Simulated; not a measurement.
A plane-wave DFT run (scalar-relativistic PAW potentials unless the input names others): input and command.

```yaml
crystal:
  lattice:
    - [3.2493987239, 0.0, 0.0]
    - [-1.6246993619, 2.8140618419, 0.0]
    - [0.0, 0.0, 5.2038]
  atoms:
    - { symbol: Zn, position: [0.3207450046, 0.6606204403, -0.0179849025], spin: 3.0 }
    - { symbol: Zn, position: [0.7032361712, 0.3646550997, 0.5015479015], spin: 1.0 }
    - { symbol: O, position: [0.3349541986, 0.6677188203, 0.4053797047], spin: 3.0 }
    - { symbol: O, position: [0.6410646256, 0.3070056397, 0.8752572963], spin: 2.0 }
basis:
  ecutwfc: 420
kpoints:
  mp_grid: { grid: [12, 12, 6] }
hamiltonian:
  xc: lda
scf:
  occupations: { method: gaussian, width: 0.05 }
output:
  forces: true
  eigenvalues: true
  stress: true
magnetization:
  spin_polarized: true
```

```bash
dft run input.yaml --threads 2 --pin off --max-ram 5120MiB --backend cpu --events-out ev --progress --plain --runs-dir out
```

Abridged log:
```
Pseudopotentials: kind: paw
Pseudopotential: Zn, paw, valence charge 12, recommended cutoff 420 eV (normal)
Pseudopotential: O, paw, valence charge 6, recommended cutoff 420 eV (normal)
Functional definition: SPW92
Crystal: 4 atoms, lattice volume = 47.584 Å³
Basis set: ecut = 420 eV, 941 PW (Γ)
Bands: 27, of which v1, the nominal top of the filled ones, is band 18 counted from 1 (17 counted from 0)
Symmetry: 1 space group operations
Space group: P1 (ITA 1), of the structure as read, at distance tolerance 3.6e-5 Å
Magnetic group: BNS 1.1 (UNI 1), of the structure as read, at distance tolerance 3.6e-5 Å
k-points: 436 of 864 (time reversal used)
Initial density: superposition of atomic densities (chi_scale 0.1, normalization cell, long waves kept (reshape's long-wave potential 0.04 eV rms))
Starting moments: Σ|m| = 9 μB on 4 of 4 sites
Initial wavefunctions: pseudopotential atomic-orbital guess
Functional: x = slater, c = lda
SCF iter   1: F=—  HF=-7598.623894 eV  |F-HF|=—  |Δ(HF+E_count)|=         —  Δρ=2.82e-1 (↑2.36e-1 ↓2.82e-1) dr2=2.67e0  dr2_m=2.84e1  M=0.104 μB ∫|m|=1.138 μB  β_m=0.30  ethr=3.10e-3  ⟨swp⟩=6.6  Hψ=104690  notcnv=0
spin=Collinear: Kerker preconditioning applied to the charge; magnetization (m = ρ↑ − ρ↓) channel mixes plain (no charge-response kernel on spin).
SCF iter   2: F=—  HF=-7600.854121 eV  |F-HF|=—  |Δ(HF+E_count)|=    2.23e0  Δρ=1.99e-1 (↑1.70e-1 ↓1.99e-1) dr2=8.17e-1  dr2_m=1.46e1  M=0.021 μB ∫|m|=0.878 μB  β_m=0.30  ethr=3.10e-3  ⟨swp⟩=2.1  Hψ=48970  notcnv=0  defer=1868
SCF iter   3: F=—  HF=-7602.124531 eV  |F-HF|=—  |Δ(HF+E_count)|=    1.27e0  Δρ=1.37e-1 (↑1.27e-1 ↓1.37e-1) dr2=1.69e-1  dr2_m=7.54e0  M=0.004 μB ∫|m|=0.683 μB  β_m=0.30  ethr=2.27e-3  ⟨swp⟩=2.6  Hψ=42597  notcnv=0  defer=1872
SCF iter   4: F=—  HF=-7602.811525 eV  |F-HF|=—  |Δ(HF+E_count)|=   6.87e-1  Δρ=9.52e-2 (↑9.52e-2 ↓9.39e-2) dr2=2.59e-2  dr2_m=3.89e0  M=0.002 μB ∫|m|=0.536 μB  β_m=0.30  ethr=4.70e-4  ⟨swp⟩=2.0  Hψ=44008  notcnv=0  defer=1872
SCF iter   5: F=—  HF=-7603.223288 eV  |F-HF|=—  |Δ(HF+E_count)|=   4.12e-1  Δρ=7.08e-2 (↑7.08e-2 ↓6.57e-2) dr2=1.39e-2  dr2_m=2.03e0  M=0.002 μB ∫|m|=0.421 μB  β_m=0.30  ethr=7.19e-5  ⟨swp⟩=2.0  Hψ=44602  notcnv=0  defer=1869
SCF iter   6: F=—  HF=-7603.426884 eV  |F-HF|=—  |Δ(HF+E_count)|=   2.04e-1  Δρ=4.95e-2 (↑4.92e-2 ↓4.95e-2) dr2=2.20e-3  dr2_m=1.06e0  M=0.000 μB ∫|m|=0.331 μB  β_m=0.30  ethr=3.87e-5  ⟨swp⟩=2.5  Hψ=47477  notcnv=0  defer=1858
SCF iter   7: F=—  HF=-7603.537990 eV  |F-HF|=—  |Δ(HF+E_count)|=   1.11e-1  Δρ=3.60e-2 (↑3.60e-2 ↓3.59e-2) dr2=4.66e-4  dr2_m=5.63e-1  M=0.000 μB ∫|m|=0.260 μB  β_m=0.30  ethr=6.12e-6  ⟨swp⟩=2.0  Hψ=42279  notcnv=0  defer=1858
Mixer restart at iter 7: flushing history
spin-set hold released at iteration 7 (site moments contracting): the magnetisation degrees of freedom join the quasi-Newton model from the next iteration; the mixer history was flushed
SCF iter   8: F=—  HF=-7603.597965 eV  |F-HF|=—  |Δ(HF+E_count)|=   6.00e-2  Δρ=2.63e-2 (↑2.62e-2 ↓2.63e-2) dr2=3.65e-4  dr2_m=3.01e-1  M=0.000 μB ∫|m|=0.204 μB  β_m=0.65  ethr=1.29e-6  ⟨swp⟩=2.0  Hψ=38634  notcnv=0  defer=1858
   ...
SCF iter  11: F=—  HF=-7603.673060 eV  |F-HF|=—  |Δ(HF+E_count)|=   5.96e-5  Δρ=4.47e-4 (↑4.47e-4 ↓3.07e-4) dr2=1.29e-4  dr2_m=1.96e-5  M=0.000 μB ∫|m|=0.003 μB  β_m=0.69  ethr=9.92e-7  ⟨swp⟩=2.0  Hψ=36751  notcnv=0  defer=1858
SCF iter  12: F=—  HF=-7603.672997 eV  |F-HF|=—  |Δ(HF+E_count)|=   6.24e-5  Δρ=2.32e-4 (↑2.32e-4 ↓9.65e-5) dr2=3.67e-5  dr2_m=3.52e-6  M=0.000 μB ∫|m|=0.001 μB  β_m=0.72  ethr=3.59e-7  ⟨swp⟩=2.0  Hψ=36282  notcnv=0  defer=1848
SCF iter  13: F=—  HF=-7603.672988 eV  |F-HF|=—  |Δ(HF+E_count)|=   9.24e-6  Δρ=4.50e-5 (↑4.50e-5 ↓3.51e-5) dr2=8.77e-6  dr2_m=1.68e-7  M=0.000 μB ∫|m|=0.000 μB  β_m=0.86  ethr=1.02e-7  ⟨swp⟩=2.2  Hψ=36924  notcnv=0  defer=1848
SCF iter  14: F=—  HF=-7603.672985 eV  |F-HF|=—  |Δ(HF+E_count)|=   3.05e-6  Δρ=2.83e-5 (↑2.69e-5 ↓2.83e-5) dr2=1.89e-6  dr2_m=1.76e-9  M=0.000 μB ∫|m|=0.000 μB  β_m=0.83  ethr=2.44e-8  ⟨swp⟩=2.6  Hψ=33480  notcnv=0  defer=1848
SCF iter  15: F=—  HF=-7603.672984 eV  |F-HF|=—  |Δ(HF+E_count)|=   6.67e-7  Δρ=1.36e-5 (↑1.36e-5 ↓1.13e-5) dr2=5.16e-7  dr2_m=1.95e-9  M=0.000 μB ∫|m|=0.000 μB  β_m=0.82  ethr=5.25e-9  ⟨swp⟩=2.0  Hψ=36923  notcnv=0  defer=1848
SCF iter  16: F=—  HF=-7603.672984 eV  |F-HF|=—  |Δ(HF+E_count)|=   1.66e-7  Δρ=6.34e-6 (↑6.34e-6 ↓5.85e-6) dr2=5.74e-8  dr2_m=2.82e-10  M=0.000 μB ∫|m|=0.000 μB  β_m=0.73  ethr=2.78e-10  ⟨swp⟩=7.8  Hψ=111378  notcnv=0
SCF iter  17: F=—  HF=-7603.672984 eV  |F-HF|=—  |Δ(HF+E_count)|=   2.16e-8  Δρ=3.09e-6 (↑2.76e-6 ↓3.09e-6) dr2=1.36e-8  dr2_m=1.66e-10  M=0.000 μB ∫|m|=0.000 μB  β_m=0.67  ethr=1.60e-10  ⟨swp⟩=4.0  Hψ=72033  notcnv=0
SCF iter  18: F=-7603.672984 eV  HF=-7603.672984 eV  |F-HF|=3.31e-10  |Δ(HF+E_count)|=   3.35e-9  Δρ=1.11e-6 (↑1.11e-6 ↓1.07e-6) dr2=3.62e-9  dr2_m=2.29e-11  M=0.000 μB ∫|m|=0.000 μB  ethr=3.79e-11  ⟨swp⟩=3.3  Hψ=57756  notcnv=0
SCF 1 converged in 18 iterations: F = -7603.672984 eV  dr2 = 3.62e-9
WARN: the starting moments were not kept: the SCF closed with an absolute magnetisation of 1.5e-6 μB, where they sum to 9 μB in size (4 sites). That is at most 0.1 of that sum. Measured as dr2_m measures the in/out step, that magnetisation stands 1.1e-12 eV from none, at or under the dr2_threshold of 1.0e-7 eV: it is no larger than a step whose dr2_m would equal this threshold. The system may hold no moment; this SCF shows only that its start led to no more than that. To try another start: raise the starting moments (crystal.atoms[].spin, magnetization.per_species, magnetization.initial_magnet ...
SCF converged after 18 iterations
Magnetization: 0.0000 μB (18.0000 up, 18.0000 down)
Absolute magnetization: 0.0000 μB (∫|ρ↑−ρ↓|, with the PAW one-centre terms)
Spin contamination: 0.0000 ħ² per cell (⟨S²⟩ above its minimum at these occupations)
Per-site moments (μB) at R_I (Å): [(-4.03648250e-8, 0.78454887), (5.32669357e-8, 0.76199407), (-5.59234913e-7, 0.76199407), (3.85558915e-7, 0.78454887)]
Free energy (F): -7603.672984 eV
Harris-Foulkes:  -7603.672984 eV  (|F-HF|=3.31e-10)
Internal energy: -7603.672984 eV  (E = F + TS)
E sigma→0 (E₀):  -7603.672984 eV
Fermi energy:    7.242034 eV
--- Forces (eV/Å), atoms counted from 1 ---
  atom   1  Zn     0.00872220    -0.43723439     0.77466916
  atom   2  Zn    -0.79734364    -0.70583290    -0.28920942
  atom   3  O      0.72462829     0.60245908    -1.20105456
  atom   4  O      0.06399106     0.54060549     0.71557239
--- Stress (GPa, compression-positive) ---
       -3.281647       1.859216      -1.499337
        1.859216      -4.529283      -1.965052
       -1.499337      -1.965052      -6.619639
  P = ⅓ Tr σ = -4.8102 GPa (-48.102 kbar)
```

Apart from outputs and empty bands, the input differs from a reference run on usual settings in magnetization: not typed → {"spin_polarized": true} (ferro starting moments). The reference, at the same geometry (not necessarily relaxed), gave pressure -4.81 GPa, largest force 1.527 eV/Å, gap on the mesh 0.64 eV. This run converged in 18 SCF iterations (reference: 8) with an energy at zero smearing within 0.01 meV/atom of the reference's, pressure -4.81 GPa, largest force 1.527 eV/Å, gap on the mesh 0.64 eV.

The run took 3.2 min on 2 threads of Intel(R) Xeon(R) Processor @ 2.50GHz (Skylake/Cascade Lake), with other jobs on the host, peak memory 1.1 GiB.